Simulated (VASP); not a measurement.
Crystal: LaAs.

```
La As
1.0
     0.00000    3.09780    3.09780
     3.09780    0.00000    3.09780
     3.09780    3.09780    0.00000
La As
1 1
Cartesian
  3.0978 3.0978 3.0978
  0.0000 0.0000 0.0000
```

| Item | Value |
| --- | --- |
| Program | VASP 6.6.1 |
| Task | relaxation of cell and atoms |
| Functional | PBE |
| Dispersion | D3(BJ) |
| Potentials or basis | VASP PAW PBE potentials, release 64 (La, As) |
| Cutoff | 600 eV |
| k mesh | 12 × 12 × 12 |
| Occupations | gaussian, width 0.1 eV |
| Spin | no spin polarisation |

At the start: pressure -2.4 GPa; volume 29.73 Å³/atom.

**Question.** Where does the relaxation end?

**Answer.** Over 3 steps the energy falls by 8.0 meV/atom and the volume is 28.67 Å³/atom (-3.5 %); space group Fm-3m (No. 225, to 0.05 Å).

The path:
```tsv
step	energy change (eV)	largest force (eV/Å)	pressure (GPa)	volume (Å³)
1	0.0000	0.0000	-2.37	59.46
2	-0.0060	0.0000	2.08	55.76
3	-0.0160	0.0000	0.00	57.35
```

Final structure:
```cif
data_structure
_symmetry_space_group_name_H-M 'P 1'
_symmetry_Int_Tables_number 1
_cell_length_a 4.3286
_cell_length_b 4.3286
_cell_length_c 4.3286
_cell_angle_alpha 60.000
_cell_angle_beta 60.000
_cell_angle_gamma 60.000
_cell_volume 57.35
loop_
_atom_site_label
_atom_site_type_symbol
_atom_site_fract_x
_atom_site_fract_y
_atom_site_fract_z
_atom_site_occupancy
La1 La 0.50000 0.50000 0.50000 1
As1 As 0.00000 0.00000 0.00000 1
```

Caveat: pairwise dispersion overbinds metals, which lowers pressure and volume.

Time and hardware: the PBE+D3(BJ) cell relaxation behind this (2 atoms in its input) took 5.9 min of wall time on one MPI rank of Intel Xeon Platinum 8488C (Sapphire Rapids). Command: `mpirun -np 1 vasp_std > vasp.out`. The host was shared, so the time is rough.
